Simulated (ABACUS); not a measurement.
# Ge (I4_1/amd) in ABACUS: settings compared, part 2 of 2

ABACUS 3.10.1. Earlier steps stand in the parts before.

**3. Band structure, BLYP**

INPUT reads:

```
INPUT_PARAMETERS
suffix              Ge
calculation         nscf
basis_type          lcao
pseudo_dir          ./
orbital_dir         ./
symmetry            -1
dft_functional      GGA_X_B88+GGA_C_LYP
ecutwfc             100.0
pseudo_rcut         10
nspin               1
nbands              24
ks_solver           scalapack_gvx
smearing_method     fd
smearing_sigma      0.00367493
scf_thr             1e-07
scf_nmax            100
mixing_type         broyden
mixing_beta         0.7
init_chg            file
out_band            1
```

STRU reads:

```
ATOMIC_SPECIES
Ge 72.6300 Ge.upf

NUMERICAL_ORBITAL
Ge_confined-atom_7au_2s2p2d.orb

LATTICE_CONSTANT
1.8897261246

LATTICE_VECTORS
-2.5744897190 2.5744897190 1.3974126432
2.5744897190 -2.5744897190 1.3974126432
2.5744897190 2.5744897190 -1.3974126432

ATOMIC_POSITIONS
Direct

Ge
0.0
2
0.5000000000 0.5000000000 0.0000000000 1 1 1
0.2500000000 0.7500000000 0.5000000000 1 1 1
```

KPT reads:

```
K_POINTS
11
Line
0.00000000 0.00000000 0.00000000 10 // G
0.00000000 0.00000000 0.50000000 10 // X
-0.50000000 0.50000000 0.50000000 10 // M
0.00000000 0.00000000 0.00000000 10 // G
0.32365581 0.32365581 -0.32365581 10 // Z
0.25000000 0.25000000 0.25000000 10 // P
0.00000000 0.50000000 0.00000000 10 // N
-0.32365581 0.67634419 0.32365581 10 // Z1
-0.50000000 0.50000000 0.50000000 1 // M
0.00000000 0.00000000 0.50000000 10 // X
0.25000000 0.25000000 0.25000000 1 // P
```

Potentials or basis: PseudoDojo NC SR 0.5 PBE standard, DZP LCAO (the cutoffs set its grid).

Command:

```console
$ OMP_NUM_THREADS=1 mpirun -np 4 abacus > log
```

Levels at the corners of the path, in eV from the Fermi level:
```csv
point,band 11,band 12,band 13,band 14,band 15,band 16,band 17,band 18
Γ,-13.34,-4.39,-2.37,-2.37,3.74,7.60,7.60,7.97
X,-10.67,-10.67,0.56,0.56,1.95,1.95,7.59,7.59
M,-9.08,-9.08,-5.81,-5.81,6.19,6.19,10.76,10.76
Γ,-13.34,-4.39,-2.37,-2.37,3.74,7.60,7.60,7.97
Z,-7.68,-6.65,-3.73,-3.53,-3.53,3.55,6.70,6.70
P,-7.10,-7.10,-4.28,-4.28,4.15,4.15,4.84,4.84
N,-8.25,-6.45,-2.79,-2.04,-1.38,2.76,3.54,5.43
Z1,-7.68,-6.65,-3.73,-3.53,-3.53,3.55,6.70,6.70
M,-9.08,-9.08,-5.81,-5.81,6.19,6.19,10.76,10.76
X,-10.67,-10.67,0.56,0.56,1.95,1.95,7.59,7.59
P,-7.10,-7.10,-4.28,-4.28,4.15,4.15,4.84,4.84
```

Caveat: the atomic orbitals were generated for these runs and aren't a published set; the density is read from an earlier self-consistent run, whose mesh may be coarse; the potentials were made for another functional, which shifts forces and pressure; the basis of atomic orbitals isn't converged, which shifts pressures, moduli and gaps.

**4. Equation of state, BLYP, 17.41 Å³/atom (volume scaled by 0.94)**

run_abacus.py reads:

```python
"""ABACUS run from a structure file: ASE reads it, the script writes STRU, KPT and INPUT."""
import re
import subprocess
from ase.io import read
from ase.units import Bohr

atoms = read("Ge.xyz")
atoms = atoms[(-atoms.numbers).argsort(kind="stable")]  # ABACUS lists atoms element by element
pseudo = {'Ge': 'Ge.upf'}
orbital = {'Ge': 'Ge_confined-atom_7au_2s2p2d.orb'}
magmoms = None
kmesh = [10, 10, 10]
params = {
    'suffix': 'Ge',
    'calculation': 'scf',
    'basis_type': 'lcao',
    'pseudo_dir': './',
    'orbital_dir': './',
    'symmetry': 1,
    'dft_functional': 'GGA_X_B88+GGA_C_LYP',
    'ecutwfc': 100,
    'pseudo_rcut': 10,
    'nspin': 1,
    'nbands': 18,
    'ks_solver': 'genelpa',
    'smearing_method': 'fd',
    'smearing_sigma': 0.00367493,
    'scf_thr': 1e-07,
    'scf_nmax': 100,
    'mixing_type': 'broyden',
    'mixing_beta': 0.7,
    'cal_force': 1,
    'cal_stress': 1,
    'out_mul': 1,
}

symbols = atoms.get_chemical_symbols()
elements = list(dict.fromkeys(symbols))
lines = ["ATOMIC_SPECIES"] + [f"{e} {atoms.get_masses()[symbols.index(e)]:.4f} {pseudo[e]}" for e in elements]
if orbital:
    lines += ["", "NUMERICAL_ORBITAL"] + [orbital[e] for e in elements]
lines += ["", "LATTICE_CONSTANT", f"{1 / Bohr:.10f}", "", "LATTICE_VECTORS"]
lines += [" ".join(f"{x:.10f}" for x in v) for v in atoms.cell]
lines += ["", "ATOMIC_POSITIONS", "Direct"]
for e in elements:
    lines += ["", e, "0.0", str(symbols.count(e))]
    for i, p in enumerate(atoms.get_scaled_positions(wrap=False)):
        if symbols[i] == e:
            mag = "" if magmoms is None else " mag " + " ".join(str(x) for x in (magmoms[i] if isinstance(magmoms[i], list) else [magmoms[i]]))
            lines.append(" ".join(f"{x:.10f}" for x in p) + " 1 1 1" + mag)
open("STRU", "w").write("\n".join(lines) + "\n")
open("KPT", "w").write("K_POINTS\n0\nGamma\n%d %d %d 0 0 0\n" % tuple(kmesh))
open("INPUT", "w").write("INPUT_PARAMETERS\n" + "".join(f"{k:<20s}{v}\n" for k, v in params.items()))

done = subprocess.run(['mpirun', '-np', '4', 'abacus'])
if done.returncode:
    raise SystemExit(done.returncode)
log = open("OUT.Ge/running_scf.log").read()
print("final energy (eV):", re.findall(r"FINAL_ETOT_IS (\S+)", log))
```

Ge.xyz reads:

```xyz
2
Lattice="-2.5219343658 2.5219343658 1.3688860134 2.5219343658 -2.5219343658 1.3688860134 2.5219343658 2.5219343658 -1.3688860134" Properties=species:S:1:pos:R:3 pbc="T T T"
Ge     0.0000000000      0.0000000000      1.3688860134
Ge     2.5219343658      0.0000000000      0.6844430067
```

Command:

```console
$ OMP_NUM_THREADS=1 python run_abacus.py > log
```

Hardware: 4 MPI ranks of AMD EPYC 9R45 (Zen 5), shared host.

Results (log left out):

| Property | Result |
| --- | --- |
| Free energy | -4852.0883 eV |
| Pressure | 17.1 GPa |
| Band gap on the k mesh | none (metal or under the smearing width) |

Caveat: the atomic orbitals were generated for these runs and aren't a published set; the potentials were made for another functional, which shifts forces and pressure; the basis of atomic orbitals isn't converged, which shifts pressures, moduli and gaps.

**5. Equation of state, BLYP, 18.15 Å³/atom (volume scaled by 0.98)**

run_abacus.py is that of step 4.

Ge.xyz reads:

```xyz
2
Lattice="-2.5572107439 2.5572107439 1.3880337523 2.5572107439 -2.5572107439 1.3880337523 2.5572107439 2.5572107439 -1.3880337523" Properties=species:S:1:pos:R:3 pbc="T T T"
Ge     0.0000000000      0.0000000000      1.3880337523
Ge     2.5572107439      0.0000000000      0.6940168762
```

Command:

```console
$ OMP_NUM_THREADS=1 python run_abacus.py > log
```

Results (log left out):

- Free energy: -4852.2240 eV
- Pressure: 12.4 GPa
- Band gap on the k mesh: none (metal or under the smearing width)

Caveat: the atomic orbitals were generated for these runs and aren't a published set; the potentials were made for another functional, which shifts forces and pressure; the basis of atomic orbitals isn't converged, which shifts pressures, moduli and gaps.

**6. Equation of state, BLYP, 18.89 Å³/atom (volume scaled by 1.02)**

run_abacus.py is that of step 5.

Ge.xyz reads:

```xyz
2
Lattice="-2.5915398167 2.5915398167 1.4066673013 2.5915398167 -2.5915398167 1.4066673013 2.5915398167 2.5915398167 -1.4066673013" Properties=species:S:1:pos:R:3 pbc="T T T"
Ge     0.0000000000      0.0000000000      1.4066673013
Ge     2.5915398167      0.0000000000      0.7033336506
```

Potentials or basis: PseudoDojo NC SR 0.5 PBE standard, DZP LCAO (the cutoffs set its grid).

Command:

```console
$ OMP_NUM_THREADS=1 python run_abacus.py > log
```

Results (log left out):

| Property | Result |
| --- | --- |
| Free energy | -4852.3208 eV |
| Pressure | 8.6 GPa |
| Band gap on the k mesh | none (metal or under the smearing width) |

Caveat: the atomic orbitals were generated for these runs and aren't a published set; the potentials were made for another functional, which shifts forces and pressure; the basis of atomic orbitals isn't converged, which shifts pressures, moduli and gaps.

**7. Equation of state, BLYP, 19.64 Å³/atom (volume scaled by 1.06)**

run_abacus.py is that of step 6.

Ge.xyz reads:

```xyz
2
Lattice="-2.6249827287 2.6249827287 1.4248198492 2.6249827287 -2.6249827287 1.4248198492 2.6249827287 2.6249827287 -1.4248198492" Properties=species:S:1:pos:R:3 pbc="T T T"
Ge     0.0000000000      0.0000000000      1.4248198492
Ge     2.6249827287      0.0000000000      0.7124099246
```

Command:

```console
$ OMP_NUM_THREADS=1 python run_abacus.py > log
```

Hardware: 4 MPI ranks of AMD EPYC 9R45 (Zen 5), shared host.

Results (log left out):

* Free energy: -4852.3860 eV
* Pressure: 5.5 GPa
* Band gap on the k mesh: none (metal or under the smearing width)

Caveat: the atomic orbitals were generated for these runs and aren't a published set; the potentials were made for another functional, which shifts forces and pressure; the basis of atomic orbitals isn't converged, which shifts pressures, moduli and gaps.

**8. Equation of state, BLYP**

No new run: the results of the series are fitted here.

What came out:

- Equilibrium volume: 21.49 Å³/atom (rough: see the caveat)
- Bulk modulus at fixed shape and positions: 50 GPa (rough)

Energy against volume, from the lowest point:
```csv
volume (Å³/atom),energy (meV/atom)
17.413,148.83
18.154,81.01
18.895,32.58
19.636,0.00
```

Caveat: the atomic orbitals were generated for these runs and aren't a published set; the minimum lies near or beyond the end of the volumes run; the cell was scaled at fixed shape and fractional positions, which overstates the stiffness of a crystal with free parameters, most of all of layers and chains; the potentials were made for another functional, which shifts forces and pressure; the basis of atomic orbitals isn't converged, which shifts pressures, moduli and gaps.

**9. The reference run**

An earlier run on the cell as given: functional PBE; potentials or basis PseudoDojo NC SR 0.4.1 PBE standard; cutoff 1075 eV; density cutoff 4299 eV; basis plane waves; k mesh 11 × 11 × 11; occupations fermi-dirac, width 0.05 eV; no spin polarisation.

- Pressure: 3.3 GPa
- Band gap on the k mesh: none (metal or under the smearing width)
